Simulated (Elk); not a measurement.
**F-43m: 4 crystals compared**

All 4 crystals share space group F-43m (No. 216) and the same kinds of sites, 2 atoms in the primitive cell. They are database entries and needn't be the stable phases. The set is a selection: crystals with gaps under 0.25 eV or an unconverged potential were left out. Cells are as listed.

Quantity: Kohn-Sham gaps on a k mesh. Level: TB-mBJ, all-electron APW+lo in Elk 11.2.3 with local patches, scalar-relativistic. Semilocal means LDA or PBEsol, as marked.

```tsv
crystal	cell (conventional)	k mesh	smearing (eV)	semilocal	semilocal gap (eV)	TB-mBJ gap (eV)	c
BeS	a = 4.850 Å	16×16×16	0.03	PBEsol	?	?	?
GaAs	a = 5.654 Å	16×16×16	0.03	LDA	0.28	1.69	1.23
AlP	a = 5.451 Å	16×16×16	0.03	LDA	1.44	2.34	1.16
GaP	a = 5.451 Å	16×16×16	0.03	LDA	1.44	2.29	1.21
```

Q: What did the calculation give for BeS?

A: semilocal gap = 2.93 eV, TB-mBJ gap = 4.14 eV, c = 1.22.

Caveats: an audit marked the listed cell as up to 0.3 per cent off later refinements (BeS, AlP); TB-mBJ has no energy functional, levels alone carry meaning; no spin-orbit coupling on heavy atoms (GaAs, GaP).

Run times: 8 timed runs behind this (inputs of 2 atoms) needed 27 to 56 s of wall time each (median 36 s), on one thread of various Arm Neoverse and Intel Xeon processors. Launch command: `OMP_NUM_THREADS=1 elk`. The hosts were shared with other jobs.
